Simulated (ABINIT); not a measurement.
BaH2:

```
Ba H
1.0
     4.46203    0.00000    0.00000
    -2.23101    3.86423    0.00000
     0.00000    0.00000    6.05529
Ba H
2 4
Direct
  0.33333 0.66667 0.25000
  0.66667 0.33333 0.75000
  0.00000 0.00000 0.00000
  0.00000 0.00000 0.50000
  0.66667 0.33333 0.25000
  0.33333 0.66667 0.75000
```

The cell comes from a database or a generator and needn't be the stable form of this composition.

Base run:

```yaml
Program: ABINIT 10.8.3 (patched build)
Functional: PBEsol
Potentials_or_basis: JTH PAW PBE v2.0
Cutoff: 816 eV
k_mesh: 4 × 4 × 3
Occupations: fermi-dirac, width 0.05 eV
Spin: no spin polarisation
```

Its results: band gap on the k mesh 2.00 eV, indirect (least direct gap 2.57 eV); pressure -1.8 GPa.

Task: The run is repeated on the same cell with these changes: k mesh from 4 × 4 × 3 to 6 × 6 × 4. What comes out?

Result: Band gap on the k mesh 1.44 eV, indirect (least direct gap 2.51 eV); pressure -1.8 GPa.

Caveats: this set's barium file shifts pressures by 1.5 GPa and gaps by 0.1 eV against other sets; the PAW data sets were made with another functional, which shifts forces and pressure a little; spin-orbit coupling is left out, which moves the levels of the heavy elements; an odd mesh through Γ misses points on the zone boundary, where band edges often lie (some runs).

Of two timed runs behind this (PBEsol single point; inputs of 6 atoms), the shorter needed 34 s of wall time and the longer 76 s, on one thread of Arm Neoverse V1. Launch command: `abinit run.abi > log 2>&1`. The hosts were shared with other jobs, which can slow a run.
